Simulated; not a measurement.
# H10SO8, one structure, two calculations

Cell: a structure deposited in the COD whose atoms were relaxed with PBE, the cell held.

Space group P-42_1c (No. 114); a = 7.4820, c = 6.3530 Å.

| site | Wyckoff | site symmetry | x | y | z |
| --- | --- | --- | --- | --- | --- |
| H1 | 8e | 1 | 0.1904 | 0.3516 | 0.6068 |
| H9 | 8e | 1 | 0.0041 | 0.2674 | 0.6896 |
| H17 | 4d | 2.. | 0.0000 | 0.5000 | 0.5915 |
| S | 2a | -4.. | 0.0000 | 0.0000 | 0.0000 |
| O23 | 8e | 1 | 0.0579 | 0.3490 | 0.5817 |
| O31 | 8e | 1 | 0.1366 | 0.0920 | 0.1335 |

One atom of each set is listed.

First run. All values are calculated (DFT, PBE, plane waves and PAW, scalar-relativistic, 420 eV cutoff, Γ-centred 3×3×4 k-points, Fermi–Dirac smearing 0.02 eV), not measured.

```json
{"site": "H1", "V_zz (10²¹ V/m²)": "2.73", "η": "0.15"}
{"site": "H9", "V_zz (10²¹ V/m²)": "2.80", "η": "0.14"}
{"site": "H17", "V_zz (10²¹ V/m²)": "0.35", "η": "0.83"}
{"site": "S", "V_zz (10²¹ V/m²)": "<0.005", "η": "–"}
{"site": "O23", "V_zz (10²¹ V/m²)": "-12.08", "η": "0.54"}
{"site": "O31", "V_zz (10²¹ V/m²)": "13.70", "η": "0.23"}
```

Second run. The same atoms and settings, except that the functional is r2SCAN and the cutoff is 500 eV.

Question: Given the first result, estimate the second.

Answer: 

```csv
site,V_zz,η,change of V_zz
H1,2.63,0.16,-0.10
H9,2.70,0.15,-0.10
H17,-0.25,0.71,–
S,0.055,0.00,+0.05
O23,-12.30,0.54,-0.22
O31,14.17,0.20,+0.47
```

The largest change of V_zz along a kept axis is on O31, from 13.70 to 14.17. In per cent, |V_zz| changes by -4 on H, +2 to +3 on O (all sites that start above 0.5). On H17 the largest principal value lies along another axis in the second run, so the two V_zz can't be compared directly.

The lattice is static: at room temperature water may turn and average the couplings of its hydrogen.
For the second run: The largest force is 0.7 eV/Å, so the atoms aren't at the calculated equilibrium and relaxing them would move these values.

Run times: of two timed runs behind this (inputs of 38 atoms), the shorter took 51 s of wall time and the longer 67 s, on one thread of Intel Xeon Platinum 8488C (Sapphire Rapids). Launch command: `dft run input.yaml --threads 1 --pin off --max-ram 2560MiB --backend cpu --events-out ev --progress --plain --runs-dir out`. The hosts were shared with other jobs. The program was a development build.
